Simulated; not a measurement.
BaTiO3 (started from an entry of an open crystallographic database): a field-response calculation (clamped ions) (r2SCAN). Cell and atoms come from a relaxation with r2SCAN.

Input (YAML):
```yaml
crystal:
  lattice:
    - [2.8399983144, 1.6396737913, 2.3313532688]
    - [-2.8399983144, 1.6396737913, 2.3313532688]
    - [0.0, -3.2793475827, 2.3313532687]
  atoms:
    - { symbol: Ba, position: [-0.0032057798, -0.0032057798, -0.0032057798] }
    - { symbol: Ti, position: [0.4833346617, 0.4833346617, 0.4833346617] }
    - { symbol: O, position: [0.5098255445, 0.5098255445, 0.0194200292] }
    - { symbol: O, position: [0.0194200292, 0.5098255445, 0.5098255445] }
    - { symbol: O, position: [0.5098255445, 0.0194200292, 0.5098255445] }
kpoints:
  mp_grid: { grid: [6, 6, 6] }
hamiltonian:
  xc: r2scan
scf:
  occupations: { method: fixed }
dielectric: {}
```

Run as `dft run input.yaml --threads 4 --pin off --max-ram 7372MiB --backend cpu --events-out ev --progress --plain --runs-dir out`. It took 53 s on 4 threads of Arm Neoverse V2, on a shared host; peak host memory 1.2 GiB.

Q: Predict the output.

A: Main lines of the log:
```
Functional definition: r2SCAN
  parameter k0 = 0.174
  parameter k1 = 0.065
  parameter a1 = 4.9479
  exchange = r2scan_x(k0 = k0, k1 = k1, a1 = a1)
  correlation = r2scan_c
Crystal: 5 atoms, lattice volume = 65.138 Å³
Basis set: ecut = 500 eV, 1659 PW (Γ)
Bands: 25, of which v1, the nominal top of the filled ones, is band 20 counted from 1 (19 counted from 0)
Symmetry: 6 space group operations
k-points: 68 of 216 (irreducible under 2 space group operations, time reversal used)
SCF converged after 9 iterations
Free energy (F): -10183.837526 eV
Fermi energy:    9.705166 eV
--- Band table (eV; the first three rows and the last of 68) ---
  k-point 0: bands = […, 8.3466, 8.3466, 8.6203, 9.1592, 9.2816, 9.2816, 12.5731, 12.5731, 12.7282, 14.5791, …]
  k-point 1: bands = […, 8.1056, 8.1272, 8.4659, 8.7655, 9.1685, 9.2167, 12.6100, 12.9070, 12.9387, 14.5755, …]
  k-point 2: bands = […, 7.7973, 7.8101, 8.1717, 8.2981, 8.8885, 8.9569, 12.6826, 13.5107, 13.6305, 14.5607, …]
  k-point 67: bands = […, 7.3565, 7.3565, 7.4071, 9.6827, 9.6827, 9.7052, 14.3800, 14.5572, 14.5572, 16.9635, …]
--- Dielectric response (ions clamped): 3 representative field directions + reference, inside a basis on a mesh of 216 k-points ---
  ε∞ (high-frequency dielectric tensor):
        5.418303     0.000000     0.000000
        0.000000     5.418303     0.000000
        0.000000     0.000000     4.922168
  Born effective charges Z* (e; rows j = field, columns β = displacement):
    site 0:
         2.78584    0.00000    0.00000
         0.00000    2.78584    0.00000
         0.00000    0.00000    2.72756
    site 1:
         6.33001    0.00000    0.00000
         0.00000    6.33001    0.00000
         0.00000    0.00000    5.22870
    site 2:
        -1.93605    0.00000    0.00000
         0.00000   -4.14119    1.36878
         0.00000    1.13383   -2.65209
    site 3:
        -3.58990   -0.95485   -1.18540
        -0.95485   -2.48733   -0.68439
        -0.98193   -0.56692   -2.65209
    site 4:
        -3.58990    0.95485    1.18540
         0.95485   -2.48733   -0.68439
         0.98193   -0.56692   -2.65209
  ε∞ is read to err by 1.6e-2, Z* by 3.4e-2 e
```
Only the leading digits can be foreseen; the rest is this run's record.

The rows of the band table are 0: (0, 0, 0) = Γ, 1: (0, 0, 1/6), 2: (0, 0, 1/3), 67: (-1/2, -1/2, -1/2) = T.

The clamped-ion dielectric constant comes out as 5.42 along x and y, 4.92 along z. Born charges, averaged over directions: Ba +2.77, Ti +5.96, O -2.91 e.

The values are computed, spin-unpolarised, and not measurements.

Spin-orbit coupling is left out.
